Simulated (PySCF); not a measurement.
# AlP (F-43m) in PySCF: equation of state

Aim: energy against volume of AlP in PBEsol, for its equilibrium volume and stiffness.

Program: PySCF 2.14.0. These are calculated values, not measurements. Logs are shortened: lines on timing, memory, paths and dates and some standing lists are left out, and cuts for length are marked.

**Measured values to compare with.**

From a printed reference work, data compilation, for a bulk crystal of AlP at 4.2 K: band gap 2.505 eV (indirect).

The runs below are set against these values where they give the same quantity.

## (1) The crystal as given

It takes space group F-43m (No. 216, cubic). The conventional cell has a = 5.451 Å, b = 5.451 Å, c = 5.451 Å, α = 90.00°, β = 90.00°, γ = 90.00°. P (site symmetry -43m) is surrounded by 4 Al at 2.36 Å. Al (site symmetry -43m) has 4 P at 2.36 Å as nearest neighbours.

## (2) Density of states, PBEsol

Contents of run.py:

```python
import json
import numpy as np
from pyscf.pbc import gto, scf, dft, df

cell = gto.Cell()
cell.a = '''
  0.0000000000    2.7255000000    2.7255000000
  2.7255000000    0.0000000000    2.7255000000
  2.7255000000    2.7255000000    0.0000000000'''
cell.atom = '''
P    4.0882500000    4.0882500000    4.0882500000
Al   0.0000000000    0.0000000000    0.0000000000'''
cell.unit = 'A'
cell.basis = {'Al': 'DZVP-MOLOPT-SR-GTH-q3', 'P': 'DZVP-MOLOPT-SR-GTH-q5'}
cell.pseudo = {'Al': 'GTH-PBE-q3', 'P': 'GTH-PBE-q5'}
cell.ke_cutoff = 50  # hartree
cell.exp_to_discard = 0.02
cell.precision = 1e-08
cell.space_group_symmetry = True
cell.symmorphic = False
cell.max_memory = 2940  # MB
cell.verbose = 4
cell.build()

res = {}
kpts = cell.make_kpts([8, 8, 8], space_group_symmetry=True, time_reversal_symmetry=True)
cell.space_group_symmetry = False  # the mesh holds the operations; no search on the supercells of the integral code
mf = dft.KRKS(cell, kpts, xc='pbesol')
mf = mf.multigrid_numint()
mf = mf.smearing(sigma=0.00183747, method='fermi')  # hartree
mf.conv_tol = 1e-07
mf.max_cycle = 60

mf.kernel()
res.update(converged=bool(mf.converged), e_tot=mf.e_tot, nelec=cell.nelectron, nao=cell.nao, mesh=list(map(int, cell.mesh)), a=cell.lattice_vectors().tolist(), coords=cell.atom_coords().tolist(),
           mo_energy=[np.real(x).tolist() for x in mf.mo_energy], mo_occ=[np.real(x).tolist() for x in mf.mo_occ])
res.update(e_free=mf.e_free, e_zero=mf.e_zero)
res.update(kpts=kpts.kpts_scaled_ibz.tolist(), weights=kpts.weights_ibz.tolist())
res['parts'] = {k: float(np.real(v)) for k, v in mf.scf_summary.items() if np.isscalar(v)}
json.dump(res, open('results.json', 'w'))
if not mf.converged:
    raise SystemExit('SCF not converged')

print('levels (eV)')
for i, kp in enumerate(res['kpts'][:40]):
    print('k %7.4f %7.4f %7.4f  ' % tuple(kp), ' '.join('%.3f' % (x * 27.211386) for x in res['mo_energy'][i][:9]))

mf = mf.to_khf()  # unfold to the whole mesh
kpts = mf.kpts
# Mulliken populations
dm, s = np.asarray(mf.make_rdm1()), np.asarray(mf.get_ovlp())
sites = cell.aoslice_by_atom()[:, 2:]
tot = np.einsum('kij,kji->i', dm, s).real / len(kpts)
res['mulliken'] = [cell.atom_charge(i) - tot[a0:a1].sum() for i, (a0, a1) in enumerate(sites)]
print('Mulliken charges', np.round(res['mulliken'], 5))

# density of states, Gaussians of 0.15 eV
e = np.asarray(mf.mo_energy).real.reshape(1, -1) * 27.211386
ef = mf.get_fermi()
ef = np.max(ef) * 27.211386
x = np.arange(-15, 10.01, 0.1) + round(ef, 1)
dos = np.exp(-((x[:, None, None] - e) / 0.15) ** 2 / 2).sum(-1).T / (0.15 * np.sqrt(2 * np.pi) * len(kpts)) * 2
res.update(dos_e=x.tolist(), dos=dos.tolist())
for a, b in zip(x[::5], dos.T[::5]):
    print('%8.2f' % a, ' '.join('%9.4f' % y for y in b))

# density on a uniform mesh
grids = dft.gen_grid.UniformGrids(cell)
grids.mesh = [21, 21, 21]
grids.build()
ni = dft.numint.KNumInt()
rho = [ni.get_rho(cell, x, grids, kpts) for x in [dm]]
np.save('rho.npy', np.reshape(rho, (-1, *grids.mesh)))
res['done'] = True
json.dump(res, open('results.json', 'w'))
```

Potentials or basis: DZVP-MOLOPT-SR/GTH-PBE (potentials made for PBE).

Started as:

```
OMP_NUM_THREADS=2 python -u run.py > log
```

What it wrote:

```text
Discarded 0 diffused primitive functions, 0 contracted functions

PySCF version 2.14.0

[INPUT] verbose = 4
[INPUT] num. atoms = 2
[INPUT] num. electrons = 8
[INPUT] charge = 0
[INPUT] spin (= nelec alpha-beta = 2S) = 0
[INPUT] symmetry False subgroup None
[INPUT] Mole.unit = A
[INPUT] Symbol           X                Y                Z      unit          X                Y                Z       unit  Magmom
[INPUT]  1 P      4.088250000000   4.088250000000   4.088250000000 AA    7.725672828753   7.725672828753   7.725672828753 Bohr   0.0
[INPUT]  2 Al     0.000000000000   0.000000000000   0.000000000000 AA    0.000000000000   0.000000000000   0.000000000000 Bohr   0.0

nuclear repulsion = -8.73435525985858
number of shells = 6
number of NR pGTOs = 72
number of NR cGTOs = 26
basis = {'Al': 'DZVP-MOLOPT-SR-GTH-q3', 'P': 'DZVP-MOLOPT-SR-GTH-q5'}
ecp = {}
lattice vectors  a1 [0.000000000, 5.150448553, 5.150448553]
                 a2 [5.150448553, 0.000000000, 5.150448553]
                 a3 [5.150448553, 5.150448553, 0.000000000]
dimension = 3
low_dim_ft_type = None
Cell volume = 273.253
exp_to_discard = 0.02
rcut = 27.229878652853927 (nimgs = [5 5 5])
precision = 1e-08
pseudo = {'Al': 'GTH-PBE-q3', 'P': 'GTH-PBE-q5'}
ke_cutoff = 50
    = [25 25 25] mesh (15625 PWs)
[Cell] Point group symbol:  -43m
time reversal: True
k-points in IBZ                         weights
  0:  0.000000,  0.000000,  0.000000    1/512
  1:  0.500000,  0.500000,  0.000000    3/512
  2:  0.500000,  0.500000,  0.500000    4/512
  3:  0.625000,  0.625000,  0.000000    6/512
  4:  0.625000,  0.625000,  0.625000    8/512
  5:  0.750000,  0.375000,  0.375000    12/512
[... 21 lines left out ...]
 27:  0.875000,  0.875000,  0.750000    12/512
 28:  0.875000,  0.875000,  0.875000    8/512

******** <class 'pyscf.pbc.scf.smearing.SmearingKsymAdaptedKRKS'> ********
method = SmearingKsymAdaptedKRKS
initial guess = minao
damping factor = 0
level_shift factor = 0
DIIS = <class 'pyscf.scf.diis.CDIIS'>
diis_start_cycle = 1
diis_space = 8
diis_damp = 0
SCF conv_tol = 1e-07
SCF conv_tol_grad = None
SCF max_cycles = 60
direct_scf = True
direct_scf_tol = 1e-13

******** PBC SCF flags ********
N kpts (BZ) = 512
N kpts (IBZ) = 29
Exchange divergence treatment (exxdiv) = ewald
    madelung (= occupied orbital energy shift) = 0.05563668420547732
    Total energy shift due to Ewald probe charge = -1/2 * Nelec*madelung = -0.222546736822
DF object = <pyscf.pbc.df.fft.FFTDF object>
XC functionals = pbesol
small_rho_cutoff = 0
Uniform grid, mesh = [25 25 25]
Set gradient conv threshold to 0.000316228
nelec by numeric integration = 8.0
init E= -8.60888561222324
    sigma = 0.00183747  Optimized mu = 0.213522096966  entropy = 4.96010275205e-08
nelec by numeric integration = 8.000000000000004
    Total E(T) = -8.68633163628057  Free energy = -8.68633163637171  E0 = -8.68633163632614
cycle= 1 E= -8.68633163628057  delta_E= -0.0774  |g|= 0.357  |ddm|= 13.3
    sigma = 0.00183747  Optimized mu = 0.218737160499  entropy = 1.86168130758e-06
nelec by numeric integration = 8.000000000000002
    Total E(T) = -8.68664930975806  Free energy = -8.68664931317884  E0 = -8.68664931146845
cycle= 2 E= -8.68664930975806  delta_E= -0.000318  |g|= 0.332  |ddm|= 1.74
    sigma = 0.00183747  Optimized mu = 0.214764361021  entropy = 2.39954345203e-07
nelec by numeric integration = 8.000000000000002
    Total E(T) = -8.68863683544528  Free energy = -8.68863683588619  E0 = -8.68863683566573
cycle= 3 E= -8.68863683544528  delta_E= -0.00199  |g|= 0.00704  |ddm|= 0.829
    sigma = 0.00183747  Optimized mu = 0.21509782294  entropy = 2.63146762138e-07
nelec by numeric integration = 8.000000000000005
    Total E(T) = -8.68863860313008  Free energy = -8.6886386036136  E0 = -8.68863860337184
cycle= 4 E= -8.68863860313008  delta_E= -1.77e-06  |g|= 0.000352  |ddm|= 0.0298
    sigma = 0.00183747  Optimized mu = 0.215073653668  entropy = 2.62422648125e-07
nelec by numeric integration = 8.000000000000002
    Total E(T) = -8.68863860714256  Free energy = -8.68863860762476  E0 = -8.68863860738366
cycle= 5 E= -8.68863860714256  delta_E= -4.01e-09  |g|= 8.33e-06  |ddm|= 0.00159
    sigma = 0.00183747  Optimized mu = 0.215073311505  entropy = 2.62387991058e-07
nelec by numeric integration = 8.0
    Total E(T) = -8.68863860714283  Free energy = -8.68863860762496  E0 = -8.68863860738389
Extra cycle  E= -8.68863860714283  delta_E= -2.65e-13  |g|= 8.18e-06  |ddm|= 4.15e-05
converged SCF energy = -8.68863860714283
levels (eV)
k  0.0000  0.0000  0.0000   -6.431 5.124 5.124 5.124 8.375 9.679 9.679 9.679 14.603
k  0.5000  0.5000  0.0000   -4.065 -0.248 2.987 2.987 6.561 7.562 16.346 16.346 17.620
k  0.5000  0.5000  0.5000   -4.732 -0.498 4.358 4.358 7.884 9.986 9.986 14.375 17.443
k  0.6250  0.6250  0.0000   -4.628 0.561 3.202 3.202 6.961 8.040 14.431 14.431 16.462
k  0.6250  0.6250  0.6250   -5.111 0.227 4.443 4.443 8.025 10.139 10.139 13.782 15.825
k  0.7500  0.3750  0.3750   -4.095 0.048 1.603 3.364 7.474 10.333 13.870 14.147 14.824
[... 21 lines left out ...]
k  0.8750  0.8750  0.7500   -5.983 2.898 4.087 4.983 9.349 9.862 10.119 11.269 13.546
k  0.8750  0.8750  0.8750   -6.261 3.872 4.974 4.974 8.800 9.970 9.970 10.234 14.337
Mulliken charges [-0.46539  0.46539]
   -9.90    0.0000
   -9.40    0.0000
   -8.90    0.0000
   -8.40    0.0000
   -7.90    0.0000
   -7.40    0.0000
[... 43 lines left out ...]
   14.60    1.2945
   15.10    1.2280
```

Wall time 2.7 min (2 threads of Intel Xeon at 2.50GHz (Skylake/Cascade Lake), shared host); peak memory 2.7 GiB.

Results:

| Quantity | Value |
| --- | --- |
| Free energy | -236.4299 eV |
| Band gap on the k mesh | 1.44 eV, indirect (least direct gap 3.25 eV) |
| Mulliken charges | P -0.47; Al +0.47 e |

States per cell in windows of 1 eV (zero at the valence-band top; states under -8 eV left out):
| from (eV) | total |
| --- | --- |
| -8.0 | 0.00 |
| -7.0 | 0.00 |
| -6.0 | 0.72 |
| -5.0 | 0.81 |
| -4.0 | 0.71 |
| -3.0 | 1.30 |
| -2.0 | 1.62 |
| -1.0 | 0.81 |
| 0.0 | 0.02 |
| 1.0 | 0.10 |
| 2.0 | 0.51 |
| 3.0 | 1.45 |
| 4.0 | 1.23 |
| 5.0 | 1.38 |
| 6.0 | 1.37 |
| 7.0 | 0.89 |

Caveat: Mulliken charges move with the basis; the potentials were made for another functional, which shifts forces and pressure; the basis of atomic orbitals isn't converged, which shifts pressures, moduli and gaps.

## (3) Single point, PBEsol, 19.03 Å³/atom (volume scaled by 0.94)

Edit run.py of step 2 so:

```diff
@@ -6,7 +6,7 @@
 cell.a = '''
-  0.0000000000    2.7255000000    2.7255000000
-  2.7255000000    0.0000000000    2.7255000000
-  2.7255000000    2.7255000000    0.0000000000'''
+  0.0000000000    2.6698619393    2.6698619393
+  2.6698619393    0.0000000000    2.6698619393
+  2.6698619393    2.6698619393    0.0000000000'''
 cell.atom = '''
-P    4.0882500000    4.0882500000    4.0882500000
+P    4.0047929090    4.0047929090    4.0047929090
 Al   0.0000000000    0.0000000000    0.0000000000'''
@@ -55,20 +55,2 @@
 print('Mulliken charges', np.round(res['mulliken'], 5))
-
-# density of states, Gaussians of 0.15 eV
-e = np.asarray(mf.mo_energy).real.reshape(1, -1) * 27.211386
-ef = mf.get_fermi()
-ef = np.max(ef) * 27.211386
-x = np.arange(-15, 10.01, 0.1) + round(ef, 1)
-dos = np.exp(-((x[:, None, None] - e) / 0.15) ** 2 / 2).sum(-1).T / (0.15 * np.sqrt(2 * np.pi) * len(kpts)) * 2
-res.update(dos_e=x.tolist(), dos=dos.tolist())
-for a, b in zip(x[::5], dos.T[::5]):
-    print('%8.2f' % a, ' '.join('%9.4f' % y for y in b))
-
-# density on a uniform mesh
-grids = dft.gen_grid.UniformGrids(cell)
-grids.mesh = [21, 21, 21]
-grids.build()
-ni = dft.numint.KNumInt()
-rho = [ni.get_rho(cell, x, grids, kpts) for x in [dm]]
-np.save('rho.npy', np.reshape(rho, (-1, *grids.mesh)))
 res['done'] = True
```

Potentials or basis: DZVP-MOLOPT-SR/GTH-PBE (potentials made for PBE).

Started as:

```
OMP_NUM_THREADS=2 python -u run.py > log
```

It took 2.5 min on 2 threads of Intel Xeon at 2.50GHz (Skylake/Cascade Lake), shared host; peak memory 2.7 GiB.

The run converged. Its results:

| Quantity | Value |
| --- | --- |
| Free energy | -236.3482 eV |
| Band gap on the k mesh | 1.30 eV, indirect (least direct gap 3.57 eV) |
| Mulliken charges | P -0.44; Al +0.44 e |

Caveat: Mulliken charges move with the basis; the potentials were made for another functional, which shifts forces and pressure; the basis of atomic orbitals isn't converged, which shifts pressures, moduli and gaps.

(Continued in part 2 of 2.)
